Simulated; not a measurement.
W under changes of volume

One of the cells (15.848 Å³/atom); the others are scaled copies at fixed shape and fractional positions:

```
W
1.0
    -1.58234    1.58234    1.58234
     1.58234   -1.58234    1.58234
     1.58234    1.58234   -1.58234
W
1
Direct
  0.00000 0.00000 0.00000
```

- Program: an electronic-structure code
- Functional: r2SCAN
- Potentials or basis: all-electron LAPW, scalar-relativistic
- Cutoff: 286 eV (chosen from the basis error)
- Basis error allowed: 0.001 eV/atom
- k mesh: 12 × 12 × 12
- Occupations: gaussian, width 0.05 eV
- Spin: collinear spin, ferromagnetic start
- Starting moments: [0.5] μB
- Hubbard terms: W d U = 1 eV

| volume (Å³/atom) | energy over the lowest point (meV/atom) | pressure (GPa) |
| --- | --- | --- |
| 14.897 | 75.00 | 24.0 |
| 15.214 | 35.91 | 16.0 |
| 15.531 | 11.36 | 8.9 |
| 15.848 | 0.00 | 2.3 |
| 16.165 | 1.49 | -3.9 |
| 16.482 | 14.85 | -9.5 |
| 16.798 | ? | ? |

Problem. What does the run at 16.798 Å³/atom give?

Solution. Energy over the lowest point 38.85 meV/atom; pressure -14.6 GPa.

Worked out: A Birch-Murnaghan fit of order 3 (a polynomial in V^(-2/3)) to the other rows has its minimum at 15.97 Å³/atom with B0 = V·E''(V) = 315 GPa (rough, since the energies scatter). It gives 39.28 meV/atom at 16.798 Å³/atom, against the run's 38.85, and -dE/dV = -15.1 GPa, against -14.6.

Energies are extrapolated to zero smearing.

Caveats: U is the effective U less J, on atomic orbitals that reach past the spheres; the U is typed as a test and isn't derived for this compound; the starting moments weren't kept.

The runs don't all hold the same shells in valence.

Cost: 7 timed runs behind this (r2SCAN+U single point) needed 26 to 28 s of wall time each (median 27 s), on one thread of Intel Xeon 6975P-C (Granite Rapids). Launch command: `dft run input.yaml --threads 1 --pin off --max-ram 2560MiB --backend cpu --events-out ev --progress --plain --runs-dir out`. The hosts were shared, and the program was a development build.
